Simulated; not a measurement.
**Point defect: H interstitial in GaP**

Computed with DFT PBE, scalar-relativistic, plane waves, PAW. (420 eV cutoff, 3×3×3 k-mesh, Gaussian smearing of 0.01 eV, collinear spin in charge 0 alone)

Host crystal, relaxed:

```yaml
crystal:
  lattice:
    - [0.00000, 2.75256, 2.75256]
    - [2.75256, 0.00000, 2.75256]
    - [2.75256, 2.75256, 0.00000]
  atoms:
    - { symbol: Ga, position: [0.00000, 0.00000, 0.00000] }
    - { symbol: P, position: [0.25000, 0.25000, 0.25000] }
```

Supercell of 32 atoms, rows in host cell vectors: 1 -3 1; -3 1 1; 1 1 -3. Atoms relax at the host's cell, keeping the symmetry that the supercell leaves at the site. The cell is small, so energies carry finite-size errors of tenths of an eV. The host's Kohn–Sham gap is 1.58 eV. Atoms are taken from and returned to the elements' standard states. Charged cells are corrected for image charges with the computed static dielectric tensor (mean 12.9) and aligned with the host's potential at far atoms (alignment terms reach 0.07 eV; the program doubts the alignment in some charges, where it is up to 0.07 eV). No band-filling term is added, and the Fermi level counts from the host's valence band top.

Defect: H interstitial set at (0.500, 0.500, 0.500) of the host cell. Before relaxation its nearest neighbours are 4 P at 2.38 Å, 6 Ga at 2.75 Å.

```json
{"charge": "+1", "E_f at the valence band top (eV)": "2.38", "over the neutral state (eV)": "0.19", "moment (μB)": "0.00", "largest move (Å)": "0.05", "atoms near the site": "4 P at 2.34 Å, 6 Ga at 2.79 Å"}
{"charge": "0", "E_f at the valence band top (eV)": "2.19", "over the neutral state (eV)": "0.00", "moment (μB)": "1.00", "largest move (Å)": "0.02", "atoms near the site": "4 P at 2.37 Å, 6 Ga at 2.76 Å"}
{"charge": "-1", "E_f at the valence band top (eV)": "3.10", "over the neutral state (eV)": "0.91", "moment (μB)": "0.00", "largest move (Å)": "0.06", "atoms near the site": "4 P at 2.32 Å, 6 Ga at 2.76 Å"}
```

Among the charges computed the stable one is 0 at the valence band top, changing to -1 at 0.91 eV. In charge +1 the extra carrier would gain by moving to a band edge of the host, so it isn't bound in the gap. In charge +1 the cell has partly filled bands: a level of the defect may be part filled, the carrier may sit in the host's bands, or levels may cross between the k points, so transitions that involve it are doubtful. Other sites of the defect weren't tried.

Cost: 7 of the runs behind this (inputs of 2 to 33 atoms) took 4.1 to 47 s of wall time each (median 28 s), on 1 to 4 threads of Arm Neoverse V1 or Intel Xeon 6975P-C (Granite Rapids), where recorded. For example: PBE single point (32 atoms), 24 s on 4 threads; PBE relaxation (3 runs, 33 atoms), 30 to 47 s each on 4 threads. Launch command of the longest: `dft run input.yaml --threads 4 --pin off --max-ram 8192MiB --backend cpu --events-out ev --progress --plain --runs-dir out`. The times give a sense of scale, and aren't a controlled comparison. Some machines were shared with other jobs. The program was a development build.
